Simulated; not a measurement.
# LiSi (Fd-3m): a series of runs

The runs below take LiSi through relaxation of cell and atoms, with LDA, PBE, PBEsol, RPBE.

Everything below comes from runs of the program. Logs are shortened: lines on timing, memory, paths and dates and some standing lists are left out, and cuts for length are marked.

### 1 Starting point

The structure is cubic, space group Fd-3m (No. 227). Conventional cell: a = 6.221 Å, b = 6.221 Å, c = 6.221 Å, α = 90.00°, β = 90.00°, γ = 90.00°. Around Si (site symmetry -43m) lie 4 Si at 2.69 Å and 4 Li at 2.69 Å. Li (site symmetry -43m) has 4 Si at 2.69 Å and 4 Li at 2.69 Å as nearest neighbours.

The cell comes from a database or a generator and needn't be the stable form of this composition.

### 2 Relaxation of cell and atoms, LDA

File input.yaml:

```yaml
crystal:
  lattice:
    - [0.0, 3.110605, 3.110605]
    - [3.110605, 0.0, 3.110605]
    - [3.110605, 3.110605, 0.0]
  atoms:
    - { symbol: Si, position: [0.5, 0.5, 0.5] }
    - { symbol: Si, position: [0.75, 0.75, 0.75] }
    - { symbol: Li, position: [0.25, 0.25, 0.25] }
    - { symbol: Li, position: [0.0, 0.0, 0.0] }
hamiltonian:
  xc: lda
  pseudopotentials: { kind: paw }
kpoints:
  mp_grid: { grid: [7, 7, 7] }
scf:
  occupations: { method: fermi_dirac, width: 0.05 }
output:
  forces: true
  stress: true
  eigenvalues: true
relax:
  f_tol: 0.01
  max_steps: 40
  cell: { stress_tol: 0.05 }
```

Potentials or basis: built-in PAW.

Run with:

```
dft run input.yaml --threads 2 --pin off --max-ram 5632MiB --backend cpu --events-out ev --progress --plain --runs-dir out
```

Standard output:

```text
Warning: RAYON_NUM_THREADS=2 ignored (pool sized by the plan → 2); use --threads N
Engine: dft, aarch64-unknown-linux-gnu
Pseudopotentials: kind: paw
Pseudopotential: Si, paw, valence charge 4, recommended cutoff 420 eV (normal), Si.paw
Pseudopotential: Li, paw, valence charge 3, recommended cutoff 420 eV (normal), Li.paw
Functional definition: SPW92
  exchange = slater_x
  correlation = pw_c
Crystal: 4 atoms, lattice volume = 60.196 Å³
Basis set: ecut = 420 eV, 1243 PW (Γ)
Bands: 11, of which v1, the nominal top of the filled ones, is band 7 counted from 1 (6 counted from 0)
Symmetry: 48 space group operations
Space group: Fd-3m (ITA 227), of the structure as read, at distance tolerance 3.9e-5 Å
k-points: 20 of 343
Non-local potential: Si, projectors of the file, l = 0: 2, l = 1: 2, l = 2: 2
Non-local potential: Li, projectors of the file, l = 0: 3, l = 1: 2, l = 2: 1
PAW form: soft (Blöchl's): semilocal exchange-correlation on the pseudo side does not see the compensation charge
PAW frozen core: Si, regenerated for the run's functional, and the local potential with it (the file was generated under x = pbe(κ = 0.804, μ = 0.2195149727645171), c = pbe(β = 0.06672455060314922))
PAW one-centre angular grid: Si, 110 points (default); XC on 64 Gauss nodes
PAW one-centre angular grid: Li, 110 points (default); XC on 64 Gauss nodes
Initial density: superposition of atomic densities (neutral atoms: chi_scale 0, normalization atom), corrected by the library's trained network
Initial wavefunctions: pseudopotential atomic-orbital guess
Functional: x = slater, c = lda
SCF iter   1: F=—  HF=-1620.433698 eV  |F-HF|=—  |Δ(HF+E_count)|=         —  Δρ=5.70e-3  dr2=9.89e-3  ethr=1.77e-3  ⟨swp⟩=5.7  Hψ=1476  notcnv=0
preconditioner: auto → Kerker (q_TF=auto, 2.140 Å⁻¹)  [metal: Δε(μ)=0.107 eV  Ē_g=7.196 eV  σ=0.050 eV  W_gap=0.42  n_scr=14 (ndim 8)  ℏωp=15.1 eV  f_vac=0.000  D(μ)=3.30/eV (n_scr^D=26)]
SCF iter   2: F=—  HF=-1620.423701 eV  |F-HF|=—  |Δ(HF+E_count)|=   1.00e-2  Δρ=3.00e-3  dr2=3.38e-3  ethr=7.06e-5  ⟨swp⟩=2.0  Hψ=536  notcnv=0
SCF iter   3: F=—  HF=-1620.421518 eV  |F-HF|=—  |Δ(HF+E_count)|=   2.18e-3  Δρ=6.78e-4  dr2=3.71e-4  ethr=2.42e-5  ⟨swp⟩=2.0  Hψ=277  notcnv=0
SCF iter   4: F=—  HF=-1620.421426 eV  |F-HF|=—  |Δ(HF+E_count)|=   9.20e-5  Δρ=8.94e-5  dr2=5.75e-6  ethr=2.65e-6  ⟨swp⟩=2.0  Hψ=326  notcnv=0
SCF iter   5: F=—  HF=-1620.421420 eV  |F-HF|=—  |Δ(HF+E_count)|=   6.39e-6  Δρ=2.03e-5  dr2=2.41e-7  ethr=4.11e-8  ⟨swp⟩=2.7  Hψ=327  notcnv=0
SCF iter   6: F=-1620.421420 eV  HF=-1620.421420 eV  |F-HF|=3.64e-12  |Δ(HF+E_count)|=   4.23e-8  Δρ=2.52e-6  dr2=3.25e-9  ethr=7.14e-10  ⟨swp⟩=5.0  Hψ=1009  notcnv=0
SCF 1 converged in 6 iterations: F = -1620.421420 eV  dr2 = 3.25e-9
relax step   1: F+E_penalty+E_count = -1620.42141956 eV  Δ(F+E_penalty+E_count) = +0.000e0 eV  max|allowed force component| = 1.324e-16 eV/Å  Δτ_max = 0.0000 Å  P = -2.714 GPa  Ω = 60.196 Å³  (6 SCF iters, dr2 threshold 1.00e-7 eV, accepted)
Crystal: 4 atoms, lattice volume = 57.053 Å³
Basis set: ecut = 420 eV, 1139 PW (Γ)
Initial density: handed on by an earlier stage of this run
Initial wavefunctions: those handed on with the density
iter 1 solved again at ethr=9.59e-6 eV; its pass at ethr=3.10e-3 eV (dr2=1.34e-3 eV) is discarded
SCF iter   1: F=—  HF=-1620.456003 eV  |F-HF|=—  |Δ(HF+E_count)|=         —  Δρ=1.23e-3  dr2=1.34e-3  ethr=9.59e-6  ⟨swp⟩=1.0  Hψ=1679  notcnv=0
preconditioner: auto → Kerker (q_TF=auto, 2.159 Å⁻¹)  [metal: Δε(μ)=0.022 eV  Ē_g=7.426 eV  σ=0.050 eV  W_gap=0.11  n_scr=14 (ndim 8)  ℏωp=15.5 eV  f_vac=0.000  D(μ)=3.60/eV (n_scr^D=26)]
SCF iter   2: F=—  HF=-1620.455635 eV  |F-HF|=—  |Δ(HF+E_count)|=   3.68e-4  Δρ=7.46e-4  dr2=4.91e-4  ethr=9.58e-6  ⟨swp⟩=1.0  Hψ=220  notcnv=0
SCF iter   3: F=—  HF=-1620.455436 eV  |F-HF|=—  |Δ(HF+E_count)|=   1.99e-4  Δρ=4.62e-5  dr2=7.62e-7  ethr=3.50e-6  ⟨swp⟩=2.0  Hψ=328  notcnv=0
SCF iter   4: F=—  HF=-1620.455438 eV  |F-HF|=—  |Δ(HF+E_count)|=   2.02e-6  Δρ=1.25e-5  dr2=7.68e-8  ethr=2.86e-9  ⟨swp⟩=6.0  Hψ=1100  notcnv=0
SCF iter   5: F=-1620.455438 eV  HF=-1620.455438 eV  |F-HF|=3.43e-10  |Δ(HF+E_count)|=   2.39e-9  Δρ=2.11e-6  dr2=2.34e-9  ethr=5.49e-10  ⟨swp⟩=2.0  Hψ=770  notcnv=0
SCF 2 converged in 5 iterations: F = -1620.455438 eV  dr2 = 2.34e-9
relax step   2: F+E_penalty+E_count = -1620.45543795 eV  Δ(F+E_penalty+E_count) = -3.402e-2 eV  max|allowed force component| = 3.308e-16 eV/Å  Δτ_max = 0.0000 Å  P = -0.638 GPa  Ω = 57.053 Å³  energy of the carried Pulay correction = +4.953e-4 eV  (5 SCF iters, dr2 threshold 4.00e-7 eV, accepted)
Crystal: 4 atoms, lattice volume = 56.151 Å³
Basis set: ecut = 420 eV, 1067 PW (Γ)
iter 1 solved again at ethr=9.83e-7 eV; its pass at ethr=3.10e-3 eV (dr2=1.38e-4 eV) is discarded
SCF iter   1: F=—  HF=-1620.457342 eV  |F-HF|=—  |Δ(HF+E_count)|=         —  Δρ=3.97e-4  dr2=1.28e-4  ethr=9.83e-7  ⟨swp⟩=2.1  Hψ=1637  notcnv=0
preconditioner: auto → Kerker (q_TF=auto, 2.164 Å⁻¹)  [metal: Δε(μ)=0.014 eV  Ē_g=7.479 eV  σ=0.050 eV  W_gap=0.07  n_scr=14 (ndim 8)  ℏωp=15.7 eV  f_vac=0.000  D(μ)=3.66/eV (n_scr^D=50)]
SCF iter   2: F=—  HF=-1620.457308 eV  |F-HF|=—  |Δ(HF+E_count)|=   3.47e-5  Δρ=2.36e-4  dr2=4.48e-5  ethr=9.13e-7  ⟨swp⟩=1.0  Hψ=220  notcnv=0
SCF iter   3: F=-1620.457288 eV  HF=-1620.457288 eV  |F-HF|=1.41e-7  |Δ(HF+E_count)|=   1.94e-5  Δρ=1.76e-5  dr2=1.96e-7  ethr=2.86e-9  ⟨swp⟩=4.2  Hψ=1227  notcnv=0
SCF 3 converged in 3 iterations: F = -1620.457288 eV  dr2 = 1.96e-7
relax step   3: F+E_penalty+E_count = -1620.45728813 eV  Δ(F+E_penalty+E_count) = -1.850e-3 eV  max|allowed force component| = 2.359e-16 eV/Å  Δτ_max = 0.0000 Å  P = +0.042 GPa  Ω = 56.151 Å³  energy of the carried Pulay correction = +6.423e-4 eV  (3 SCF iters, dr2 threshold 4.00e-7 eV, accepted)
Initial wavefunctions: pseudopotential atomic-orbital guess (no wavefunctions were taken with the density)
iter 1 solved again at ethr=9.08e-8 eV; its pass at ethr=3.10e-3 eV (dr2=1.27e-5 eV) is discarded
SCF iter   1: F=—  HF=-1620.456825 eV  |F-HF|=—  |Δ(HF+E_count)|=         —  Δρ=3.84e-5  dr2=2.77e-7  ethr=9.08e-8  ⟨swp⟩=3.0  Hψ=2063  notcnv=0
preconditioner: auto → Kerker (q_TF=auto, 2.164 Å⁻¹)  [metal: Δε(μ)=0.012 eV  Ē_g=7.480 eV  σ=0.050 eV  W_gap=0.06  n_scr=14 (ndim 8)  ℏωp=15.7 eV  f_vac=0.000  D(μ)=3.65/eV (n_scr^D=50)]
SCF iter   2: F=—  HF=-1620.456823 eV  |F-HF|=—  |Δ(HF+E_count)|=   1.83e-6  Δρ=2.10e-5  dr2=9.58e-8  ethr=1.98e-9  ⟨swp⟩=1.4  Hψ=254  notcnv=0
SCF iter   3: F=—  HF=-1620.456823 eV  |F-HF|=—  |Δ(HF+E_count)|=   6.15e-8  Δρ=1.56e-6  dr2=1.26e-9  ethr=6.85e-10  ⟨swp⟩=2.2  Hψ=328  notcnv=0
SCF iter   4: F=-1620.456823 eV  HF=-1620.456823 eV  |F-HF|=2.27e-12  |Δ(HF+E_count)|=  1.40e-10  Δρ=2.90e-7  dr2=3.68e-11  ethr=1.00e-12  ⟨swp⟩=3.0  Hψ=907  notcnv=0
SCF 4 converged in 4 iterations: F = -1620.456823 eV  dr2 = 3.68e-11
relax step   4: F+E_penalty+E_count = -1620.45682282 eV  Δ(F+E_penalty+E_count) = +4.653e-4 eV  max|allowed force component| = 4.262e-16 eV/Å  Δτ_max = 0.0000 Å  P = +0.029 GPa  Ω = 56.151 Å³  stress off target by 2.87e-2 GPa  SCF on the basis re-selected at this cell (its energy is not comparable with the rows above)  (4 SCF iters)
basis re-selected at this cell: Δ(F+E_penalty+E_count) = +4.653e-4 eV, ΔP = -0.013 GPa vs the last step (what re-selecting the basis moved, of the pressure what is left beyond the Pulay correction that the steps carried, after the strain that the cell walked since its last selection, with what the two solves' SCF thresholds leave and, on support functions, any second-order correction that the steps lacked; it is no measure of the basis error at this ecutwfc). This SCF's stress stands 2.87e-2 GPa from its target on what of the cell is left free (relax.cell.stress_tol is 5.00e-2 GPa) and its largest allowed force component is 4.26e-16 eV/Å (relax.f_tol is 1.00e-2 eV/Å): within both
SCF converged after 4 iterations
Free energy (F): -1620.456823 eV
Harris-Foulkes:  -1620.456823 eV  (|F-HF|=2.27e-12)
Internal energy: -1620.428407 eV  (E = F + TS)
E sigma→0 (E₀):  -1620.442615 eV
Entropy (-TS):   -0.028416 eV (-7.104 meV/atom)
Fermi energy:    6.754982 eV
--- Per-component energies (eV) ---
  E_band       = -136.472544
  E_kinetic    = 125.440811
  E_local      = -235.576069  (includes V_loc(G=0)·N_el)
  E_nonlocal   = -11.986120
  E_hartree    = 68.235704
  E_xc         = -131.881253
  E_vxc        = -123.178295  (∫ρ·V_xc dr)
  E_paw        = -1008.263400  (= ΣΔE_a)
  E_vpaw       = -27.644271  (= ΣTr[D̂ρ^β])
  E_aug_tail   = 0.000045  (compensation charges beyond the density's cutoff)
  E_ewald      = -426.566787
  E_core_change = 0.168661  (= ΣΔE_core)
  E_smearing   = -0.028416  (= −TS)
  E_closure    = 0.000000  (closes the sum)
  Σ components = -1620.456823   (vs F -1620.456823, Δ=0.00e0)
--- Forces (eV/Å), atoms counted from 1 ---
  atom   1  Si    -0.00000000    -0.00000000     0.00000000
  atom   2  Si     0.00000000     0.00000000     0.00000000
  atom   3  Li     0.00000000     0.00000000     0.00000000
  atom   4  Li    -0.00000000    -0.00000000    -0.00000000
  max |Σ_I F_I| component: 1.97e-16 eV/Å
--- Stress (GPa, compression-positive) ---
        0.028693       0.000000      -0.000000
       -0.000000       0.028693       0.000000
       -0.000000      -0.000000       0.028693
  P = ⅓ Tr σ = 0.0287 GPa (0.287 kbar)
--- Band table (eV; the first three rows and the last of 20) ---
  k-point 0: bands = ["-38.7590", "-38.6889", "-4.7110", "5.3433", "5.3433", "5.3433", "5.5436", "6.4742", "6.4742", "6.4742", "10.9282"]
  k-point 1: bands = ["-38.7564", "-38.6914", "-4.5306", "3.1570", "4.9150", "4.9150", "5.8515", "7.0174", "7.0174", "8.2763", "9.8822"]
  k-point 2: bands = ["-38.7496", "-38.6980", "-4.0205", "1.0883", "4.4547", "4.4547", "5.5414", "7.1273", "7.1273", "10.2083", "10.2083"]
  k-point 19: bands = ["-38.7284", "-38.7187", "-2.1591", "-1.2568", "1.8006", "2.5064", "6.7596", "8.2977", "9.3642", "9.5319", "12.0358"]
--- Relaxed structure (3 steps of the walk, 3 accepted, 1 SCFs on fresh bases) ---
  F+E_penalty+E_count = -1620.45682282 eV   max|allowed force component| = 4.262e-16 eV/Å   (the final SCF, on the basis selected at the relaxed cell)
  cell:  # Å, volume = 56.1511 Å³
    - [-5.222756333717979e-34, 3.039317981706194, 3.039317981706194]
    - [3.039317981706194, -8.980593207978477e-34, 3.039317981706194]
    - [3.039317981706194, 3.039317981706194, -5.031679882484395e-34]
  atoms:
    - { symbol: Si, position: [0.5, 0.5, 0.5] }
    - { symbol: Si, position: [0.75, 0.75, 0.75] }
    - { symbol: Li, position: [0.25, 0.25, 0.25] }
    - { symbol: Li, position: [-1.140267240910742e-33, 2.368247346506926e-33, 4.6436222480527826e-35] }
```

Run time: 2.3 s. Hardware: 2 threads of Arm Neoverse V2, shared host; peak memory 0.3 GiB.

What came out:

```yaml
Free_energy: -1620.4568 eV
Relaxed_volume: 14.04 Å³/atom
Relaxed_cell: a = 4.298 Å, b = 4.298 Å, c = 4.298 Å, α = 60.00°, β = 60.00°, γ = 60.00°
Space_group_after_relaxing_to_0.05_Å: Fd-3m (No. 227)
Energy_gained_by_relaxing: 8.9 meV/atom
Ionic_steps: 4
Pressure_after_relaxing: 0.0 GPa
Band_gap_on_the_k_mesh: none (metal or under the smearing width)
```

The path:
```csv
step,energy change (eV),largest force (eV/Å),volume (Å³)
1,0.0000,0.0000,60.20
2,-0.0340,0.0000,57.05
3,-0.0359,0.0000,56.15
4,-0.0354,0.0000,56.15
```

Final structure:
```xyz
4
Lattice="0.0000 3.0393 3.0393 3.0393 0.0000 3.0393 3.0393 3.0393 0.0000" Properties=species:S:1:pos:R:3 pbc="T T T"
Si    3.0393    3.0393    3.0393
Si    4.5590    4.5590    4.5590
Li    1.5197    1.5197    1.5197
Li    0.0000    0.0000    0.0000
```

Caveat: the plane-wave basis is chosen anew once the cell has moved, so the energies of steps on either side of that aren't comparable; the PAW data sets come from PBE, with cores solved anew for the run's functional, which leaves a small shift of forces and pressure.

### 3 Relaxation of cell and atoms, PBE

Changes to input.yaml since step 2:

```diff
@@ -11,3 +11,3 @@
 hamiltonian:
-  xc: lda
+  xc: pbe
   pseudopotentials: { kind: paw }
```

Potentials or basis: built-in PAW.

Run with:

```
dft run input.yaml --threads 2 --pin off --max-ram 5632MiB --backend cpu --events-out ev --progress --plain --runs-dir out
```

It took 1.8 s on 2 threads of Arm Neoverse V2, shared host; peak memory 0.3 GiB.

It converged, with:

| Item | Value |
| --- | --- |
| Free energy | -1680.6723 eV |
| Relaxed volume | 15.01 Å³/atom |
| Relaxed cell | a = 4.396 Å, b = 4.396 Å, c = 4.396 Å, α = 60.00°, β = 60.00°, γ = 60.00° |
| Space group after relaxing (to 0.05 Å) | Fd-3m (No. 227) |
| Energy gained by relaxing | 0.0 meV/atom |
| Ionic steps | 3 |
| Pressure after relaxing | 0.0 GPa |
| Band gap on the k mesh | none (metal or under the smearing width) |

Final structure:
```
CELL_PARAMETERS angstrom
0.00000 3.10824 3.10824
3.10824 0.00000 3.10824
3.10824 3.10824 0.00000
ATOMIC_POSITIONS crystal
Si 0.50000 0.50000 0.50000
Si 0.75000 0.75000 0.75000
Li 0.25000 0.25000 0.25000
Li 0.00000 0.00000 0.00000
```

Levels at points of the mesh, in eV from the Fermi level:
```tsv
k point	band 3	band 4	band 5	band 6	band 7	band 8	band 9	band 10	band 11
(0.00, 0.00, 0.00)	-11.12	-1.59	-1.34	-1.34	-1.34	-0.20	-0.20	-0.20	4.20
```

Caveat: the plane-wave basis is chosen anew once the cell has moved, so the energies of steps on either side of that aren't comparable.

(Part 1 of 2 ends here.)
